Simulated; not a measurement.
Two inputs for KSnSb

Cell: a measured structure from the Crystallography Open Database (COD) whose atoms were relaxed with PBE, the cell held.

```xyz
6
Lattice="4.3500 0.0000 0.0000 -2.1750 3.7672 0.0000 0.0000 0.0000 13.1410" Properties=species:S:1:pos:R:3 pbc="T T T"
K     0.0000    2.5115    9.2209
K     2.1750    1.2557    2.6504
Sn    0.0000    0.0000    0.0226
Sn    0.0000    0.0000    6.5931
Sb    0.0000    2.5115    5.1341
Sb    2.1750    1.2557   11.7046
```

Atom numbers follow the list; atoms alike are taken as one site, whose name carries the number of the first.

Reference run. Computed with an electronic-structure code: DFT, PBE, plane waves and PAW, scalar-relativistic, 420 eV cutoff, Γ-centred 7×7×2 k-points, Fermi–Dirac smearing 0.02 eV.

Problem. The input is changed as follows: `crystal.symmetry`: not typed → {detect: false}; `basis.ecutwfc`: not typed → 22.0 Ry; `scf.lower_state_search`: not typed → light. What happens to V_zz (10²¹ V/m²) and η?

Solution. 

```
site  atom  V_zz reference  η reference  V_zz changed  η changed
   K     1           -0.80         0.00         -0.79       0.00
  Sn     3          -12.48         0.00        -12.46       0.00
  Sb     5          -10.61         0.00        -10.61       0.00
```

No V_zz moves by more than 0.02. In per cent, |V_zz| changes by -1 on K, 0 on Sn, 0 on Sb (all sites that start above 0.5). New warnings: cutoff below recommended. In the changed run the cutoff of 299 eV lies below the one recommended for these PAW files, yet the gradients stay close to the reference.

On the reference run: Without spin–orbit coupling (the program notes it for Sb and Sn) the gradients can shift by some per cent, and by up to a factor of two, as the program warns. With these PAW files V_zz is typically within 2 to 3 % of all-electron values, but misses above 10 % occur on Sb. With a gap of 0.5 eV on this mesh, small gradients can still move by 0.1 × 10²¹ V/m² or more as the k-mesh gets denser.

Two timed runs behind this (inputs of 6 atoms) took 11 s of wall time each, on one thread of AMD EPYC 9R45 (Zen 5). Launch command: `dft run input.yaml --threads 1 --pin off --max-ram 3072MiB --backend cpu --events-out ev --progress --plain --runs-dir out`. The hosts were shared, and the program was a development build.
